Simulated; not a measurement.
## ScPt: all-electron results

```xyz
2
Lattice="3.2894 0.0000 0.0000 0.0000 3.2894 0.0000 0.0000 0.0000 3.2894" Properties=species:S:1:pos:R:3 pbc="T T T"
Sc    1.6447    1.6447    1.6447
Pt    0.0000    0.0000    0.0000
```

Atom numbers follow the list: Sc1, Pt2.

The cell is the one relaxed in the Materials Project (mp-892), not relaxed further here; entries there can be hypothetical.

Spin polarisation is left out, and whether a magnetic state lies lower isn't shown here.

Spin–orbit coupling is left out, though it moves levels of the heavy atoms by tenths of an eV or more.

All numbers are computed: DFT, PBE, all-electron LAPW, scalar-relativistic; DFT, PBE, PAW with the program's default frozen-core files, scalar-relativistic.

For LAPW: a Γ-centred 12×12×12 k mesh, Fermi–Dirac smearing of 0.08 eV, basis error target 1 meV/atom, no spin polarisation. PAW takes a cutoff of 420 eV at this cell. The runs share mesh, smearing and spin set-up. Values come from LAPW unless marked.

```json
{
  "Pressure at this cell": "1.95 GPa",
  "Band gap": "none: with an odd electron count and no spin polarisation the bands can't all be full, a metal in this set-up (spin order or a larger cell could open a gap)",
  "Density of states at the Fermi level (0.2 eV bin)": "1.30 states/eV per cell",
  "Löwdin charges (with 0.23 e of the cell spilling out of the atomic basis, so their sizes and signs hang on that basis)": "Sc1 0.31, Pt2 -0.09 e",
  "Bader charges (from the PAW run)": "Sc1 +1.59, Pt2 -1.59 e",
  "Volume per atom": "17.80 Å³"
}
```

Run times: of two timed runs behind this (inputs of 2 atoms), the shorter took 11 s of wall time and the longer 23 s, on one thread of Intel Xeon 6975P-C (Granite Rapids). Launch command: `dft run input.yaml --threads 1 --pin off --max-ram 2048MiB --backend cpu --events-out ev --progress --plain --runs-dir out`. The hosts were shared, so the times are rough. The program was a development build.
